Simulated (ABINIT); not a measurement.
A run of ABINIT 10.8.3 (patched build):

The input run.abi:

```
ndtset 2

pp_dirpath "./"
pseudos "Au.LDA_PW-JTH.xml, Cs.LDA_PW-JTH.xml"

acell 4.258 4.258 4.258 Angstrom
rprim
     1.0000000000     0.0000000000     0.0000000000
     0.0000000000     1.0000000000     0.0000000000
     0.0000000000     0.0000000000     1.0000000000
ntypat 2
znucl 79 55
natom 2
typat 1 2
xred
     0.0000000000     0.0000000000     0.0000000000
     0.5000000000     0.5000000000     0.5000000000

ecut 26.0
pawecutdg 48.0

ixc 7

occopt 3
tsmear 0.05 eV

nstep 100

iomode 3
prtwf 0
prteig 0
prtebands 0
enunit 1
prtden1 1

kptopt1 1
ngkpt1 6 6 6
nshiftk1 1
shiftk1 0.0 0.0 0.0
nband1 14
tolvrs1 1.0e-9

iscf2 -2
getden2 1
nband2 20
nbdbuf2 4
tolwfr2 1.0e-11
kptopt2 -5
ndivsm2 8
prteig2 1
prtvol2 -3
kptbounds2
     0.0000000000     0.0000000000     0.0000000000
     0.0000000000     0.5000000000     0.0000000000
     0.5000000000     0.5000000000     0.0000000000
     0.0000000000     0.0000000000     0.0000000000
     0.5000000000     0.5000000000     0.5000000000
     0.0000000000     0.5000000000     0.0000000000
```

Potentials or basis: JTH PAW LDA v2.0.

Launch:

```sh
$ mpirun --bind-to none -np 4 abinit run.abi > log 2>&1
```

Hardware: 4 MPI ranks on AMD EPYC 7571, on a shared host.

Question: How long does it take, and how much memory?

Answer: Wall time 69 s on 4 MPI ranks on AMD EPYC 7571, on a shared host, peak memory 0.44 GiB a rank. Counts: scf iterations 16, mpi ranks 4, k points 20, bands 14, plane waves 3328.
